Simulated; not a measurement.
Ti₄AlN₃: energy along a strain

Ti₄AlN₃, P6_3/mmc, a = 2.993 Å, c = 23.465 Å. The structure is a COD entry; whether it is the stable form wasn't checked. The program: PBE, PAW, 420 eV, Γ-centred 18×18×2 mesh on 16 atoms, Gaussian smearing 0.15 eV; no spin polarisation. Cell vectors (Å): 2.993 0.000 0.000; -1.496 2.592 0.000; 0.000 0.000 23.465. The cell is strained by x per cent times the pattern (0 0 0 0 1 0) in the order xx yy zz yz xz xy (engineering shears), with fractional coordinates held. y is the free energy over the start, V0 = 11.377 Å³/atom. Symmetry makes y even in x. Points with a strain past 8.5 % were computed too (2) and aren't used here.

```
x (%) y (meV/atom)
-5.00         15.47
 0.00          0.00
 1.25          0.97
 2.50          3.87
 3.75          8.70
 6.25         24.19
 7.50             ?
```

Fit y = c2 x² + c4 x⁴ to the other rows, get the stiffness along the pattern, and predict the missing energy.

Least squares on the rows shown. y = 0.61836 x² + 2.2317×10⁻⁵ x⁴. The clamped-ion stiffness p·C·p = 2 × 6.184 eV × 160.2 / 11.377 Å³ = 174 GPa, which is C55 in these axes. At x = 7.50 the fit asked for gives 34.85 meV/atom. The run gave 34.86 meV/atom, so the fit is 0.01 meV/atom too low, a small miss on the scale of the series.

Cost: 9 runs of about 39 core-minutes in all, on Intel Xeon Processor @ 2.50GHz (Skylake/Cascade Lake) (shared hosts).

The energy rises almost purely quadratically with shear, and the held-out point supports only a very slight stiffening beyond the harmonic term. By hexagonal symmetry, C55 equals C44, so the 174 GPa measures resistance to basal planes sliding over one another. That resistance comes largely from the Ti–N network, where Ti d–N p covalency and ionic attraction oppose distortion of the Ti₆N octahedra; the metallic Ti–Al contacts are probably more compliant.

Holding the fractional coordinates forces the nitride slabs and the aluminium layers to share the same shear. Free ions could shift more of the deformation into the softer layers, so the relaxed constant can't exceed the clamped one and is probably lower. The small quartic term also depends on how finite strain is defined, and shouldn't be assigned to a particular bond. The smooth rise shows no sign of yielding along this uniform path, but doesn't give the barrier to basal slip, which in MAX phases proceeds through localised dislocation motion.
